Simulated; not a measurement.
BaBrF:

```
Ba Br F
1.0
     4.50800    0.00000    0.00000
     0.00000    4.50800    0.00000
     0.00000    0.00000    7.44100
Ba Br F
2 2 2
Direct
  0.00000 0.50000 0.80890
  0.50000 0.00000 0.19110
  0.00000 0.50000 0.35030
  0.50000 0.00000 0.64970
  0.50000 0.50000 0.00000
  0.00000 0.00000 0.00000
```

A run of the program on this cell left the log below. Logs are shortened: lines on timing, memory, paths and dates and some standing lists are left out, and cuts for length are marked.

```text
Warning: RAYON_NUM_THREADS=4 ignored (pool sized by the plan → 4); use --threads N
LAPW: plane waves up to 7.176 Å⁻¹, error target 2.0e-3 eV per atom; small_component_spin mean_spin; F in spheres of 1.256 Å, 7 of its electrons in bands, Dirac shells []; Br in spheres of 1.409 Å, 25 of its electrons in bands, Dirac shells []; Ba in spheres of 1.409 Å, 28 of its electrons in bands, Dirac shells [] (how accurate: hamiltonian.pseudopotentials.lapw.basis_error, Limitations)
Engine: dft, x86_64-unknown-linux-gnu
Pseudopotentials: kind: all_electron
Pseudopotential: Ba, LAPW, valence charge 28, lapw/all_electron/scalar/gaussian/Ba, Koelling and Harmon's equation, gaussian nucleus
[... 56 lines left out ...]
  max |Σ_I F_I| component: 3.04e-18 eV/Å
--- Stress (GPa, compression-positive) ---
       -1.322126       0.000000      -0.000000
        0.000000      -1.322126      -0.000000
       -0.000000      -0.000000      -1.122927
  P = ⅓ Tr σ = -1.2557 GPa (-12.557 kbar)
--- Band table (eV; the first three rows and the last of 30) ---
  k-point 0: bands = ["-227.3563", "-227.3563", "-222.1790", "-222.1790", "-164.5734", "-164.5734", "-164.5694", "-164.5694", "-164.5694", "-164.5694", "-157.8037", "-157.8037", "-157.8037", "-157.8037", "-157.7970", "-157.7970", "-73.4991", "-73.4991", "-73.4967", "-73.4967", "-73.4967", "-73.4967", "-73.4941", "-73.4941", "-73.4938", "-73.4938", "-51.3330", "-51.3329", "-51.3317", "-51.3317", "-51.3270", "-51.3270", "-51.3269", "-51.3269", "-51.3258", "-51.3258", "-17.9137", "-17.7425", "-13.7409", "-13.7350", "-5.6818", "-5.3113", "-3.1617", "-3.1617", "-2.8817", "-2.8774", "-2.8774", "-2.7503", "4.1053", "4.2337", "4.3057", "4.3057", "4.7861", "4.7861", "5.8836", "6.3227", "6.3227", "7.0894", "7.1337", "7.1337", "11.8572", "12.3420", "13.1517", "13.4463", "13.5411", "14.2563", "14.5227", "14.9619", "15.1622", "15.1622", "15.6317", "15.6317"]
  k-point 1: bands = ["-227.3563", "-227.3563", "-222.1790", "-222.1790", "-164.5734", "-164.5734", "-164.5694", "-164.5694", "-164.5694", "-164.5694", "-157.8037", "-157.8037", "-157.8037", "-157.8037", "-157.7970", "-157.7970", "-73.4991", "-73.4991", "-73.4967", "-73.4967", "-73.4967", "-73.4967", "-73.4941", "-73.4941", "-73.4938", "-73.4938", "-51.3330", "-51.3329", "-51.3317", "-51.3317", "-51.3269", "-51.3269", "-51.3269", "-51.3269", "-51.3258", "-51.3258", "-17.9122", "-17.7440", "-13.7408", "-13.7350", "-5.7010", "-5.3001", "-3.1559", "-3.1559", "-2.8838", "-2.8838", "-2.8720", "-2.7315", "4.0709", "4.2323", "4.3125", "4.3125", "4.7648", "4.7648", "5.9361", "6.3729", "6.3729", "6.8415", "7.1031", "7.1031", "12.0356", "12.7714", "13.1303", "13.5839", "13.6068", "14.3914", "14.5680", "14.6938", "15.2158", "15.2158", "15.5605", "15.5605"]
  k-point 2: bands = ["-227.3563", "-227.3563", "-222.1790", "-222.1790", "-164.5734", "-164.5734", "-164.5694", "-164.5694", "-164.5694", "-164.5694", "-157.8037", "-157.8037", "-157.8037", "-157.8037", "-157.7970", "-157.7970", "-73.4991", "-73.4991", "-73.4967", "-73.4967", "-73.4967", "-73.4967", "-73.4941", "-73.4941", "-73.4938", "-73.4938", "-51.3330", "-51.3329", "-51.3317", "-51.3317", "-51.3269", "-51.3269", "-51.3269", "-51.3269", "-51.3258", "-51.3258", "-17.9107", "-17.7456", "-13.7407", "-13.7350", "-5.7190", "-5.2903", "-3.1498", "-3.1498", "-2.8905", "-2.8905", "-2.8616", "-2.7133", "4.0352", "4.2310", "4.3200", "4.3200", "4.7433", "4.7433", "6.0485", "6.4273", "6.4273", "6.5513", "7.0677", "7.0677", "12.4769", "12.5678", "13.3294", "13.6970", "13.8787", "14.2413", "14.7000", "15.0694", "15.3533", "15.3533", "15.3973", "15.3973"]
  k-point 29: bands = ["-227.3563", "-227.3563", "-222.1790", "-222.1790", "-164.5734", "-164.5734", "-164.5694", "-164.5694", "-164.5694", "-164.5694", "-157.8037", "-157.8037", "-157.8037", "-157.8037", "-157.7970", "-157.7970", "-73.4991", "-73.4991", "-73.4967", "-73.4967", "-73.4967", "-73.4967", "-73.4941", "-73.4941", "-73.4938", "-73.4938", "-51.3329", "-51.3329", "-51.3317", "-51.3317", "-51.3269", "-51.3269", "-51.3269", "-51.3269", "-51.3258", "-51.3258", "-17.7416", "-17.7416", "-13.8829", "-13.8829", "-5.4275", "-5.4275", "-3.1723", "-3.1723", "-3.0566", "-3.0566", "-2.8825", "-2.8825", "4.0867", "4.0867", "4.7362", "4.7362", "4.8454", "4.8454", "5.6128", "5.6128", "6.5161", "6.5161", "6.8171", "6.8171", "13.9632", "13.9632", "14.1908", "14.1908", "15.1803", "15.1803", "15.2394", "15.2394", "16.1640", "16.1640", "16.3151", "16.3151"]
```

**Question.** Write the input and the command behind it.

**Answer.** Band structure with PBEsol, no spin polarisation. The files as run (others can give the same):

input.yaml
```yaml
crystal:
  lattice:
    - [4.508, 0.0, 0.0]
    - [0.0, 4.508, 0.0]
    - [0.0, 0.0, 7.441]
  atoms:
    - { symbol: Ba, position: [0.0, 0.5, 0.8089] }
    - { symbol: Ba, position: [0.5, 0.0, 0.1911] }
    - { symbol: Br, position: [0.0, 0.5, 0.3503] }
    - { symbol: Br, position: [0.5, 0.0, 0.6497] }
    - { symbol: F, position: [0.5, 0.5, 0.0] }
    - { symbol: F, position: [0.0, 0.0, 0.0] }
kpoints:
  mp_grid: { grid: [6, 6, 4] }
  band_path:
    path:
      - [0.0, 0.0, 0.0]
      - [0.0, 0.5, 0.0]
      - [0.5, 0.5, 0.0]
      - [0.0, 0.0, 0.0]
      - [0.0, 0.0, 0.5]
      - [0.0, 0.5, 0.5]
      - [0.5, 0.5, 0.5]
      - [0.0, 0.0, 0.5]
    npoints: 6
scf:
  occupations: { method: fermi_dirac, width: 0.05 }
hamiltonian:
  xc: pbesol
  pseudopotentials: { kind: all_electron, lapw: { basis_error: 0.002 } }
output:
  forces: true
  stress: true
  eigenvalues: true
```

Potentials or basis: all-electron LAPW, scalar-relativistic.
Run with:
```bash
$ dft run input.yaml --threads 4 --pin off --max-ram 12288MiB --backend cpu --events-out ev --progress --plain --runs-dir out
```

Caveat: spin-orbit coupling is left out, which moves the levels of the heavy elements.

Time and hardware: a run of the PBEsol band structure behind this (6 atoms in its input) took 27 s of wall time on 4 threads of AMD EPYC 7R43 (Zen 3), with a peak memory of 0.7 GiB. The host was shared, so the time is rough. The program was a development build.
